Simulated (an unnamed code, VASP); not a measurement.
CdO: VASP beside the unnamed code

```
CELL_PARAMETERS angstrom
0.00000 -2.34815 -2.34815
-2.34815 0.00000 -2.34815
2.34815 2.34815 -4.69630
ATOMIC_POSITIONS crystal
Cd 0.39189 0.50041 0.54543
Cd 0.10811 0.99959 0.95457
O 0.72993 0.67824 0.78102
O 0.27007 0.32176 0.21898
```

Alike in both runs: task relaxation of cell and atoms; functional PBE; k mesh 9 × 9 × 5; occupations fermi-dirac, width 0.05 eV; no spin polarisation.

|  | VASP | unnamed code |
| --- | --- | --- |
| version | VASP 6.6.1 | unnamed code |
| potentials or method | VASP PAW PBE potentials, release 64 (Cd, O) | unnamed-code PAW |
| plane-wave cutoff (eV) | 600 | 420 |
| valence electrons in the cell | 36 | 52 |

The unnamed code gave:

```
gap on the k mesh at the Fermi level, each at its own relaxed structure (eV) : none
relaxed volume (Å³/atom)                                                     : 13.55
relaxed cell length with the largest relative difference (Å)                 : 3.371
energy change over the relaxation (meV/atom)                                 : -552
```

Task: Estimate VASP's values.

Result: gap on the k mesh at the Fermi level, each at its own relaxed structure (eV): none; relaxed volume (Å³/atom): 13.65; relaxed cell length with the largest relative difference (Å): 3.381; energy change over the relaxation (meV/atom): -585.

A gap of «none» marks a metal or a gap that the smearing closes. The two sets of potentials don't hold the same shells in valence.

Caveats: the plane-wave basis is chosen anew once the cell has moved, so the energies of steps on either side of that aren't comparable (unnamed code); the pressure holds a Pulay correction of +0.5 GPa for the finite cutoff (unnamed code). PBE usually gives volumes a little too large and moduli too small. Zero-point motion and thermal expansion aren't in these numbers.

Run times:

- unnamed code: 119 s of wall time on 2 threads of an Arm Neoverse V1, started by `dft run input.yaml --threads 2 --pin off --max-ram 5632MiB --backend cpu --events-out ev --progress --plain --runs-dir out`.

Each time is that of a single run on a host shared with other jobs, which can slow it. The unnamed code's time covers its whole relaxation, of 8 steps. The unnamed code was a development build.
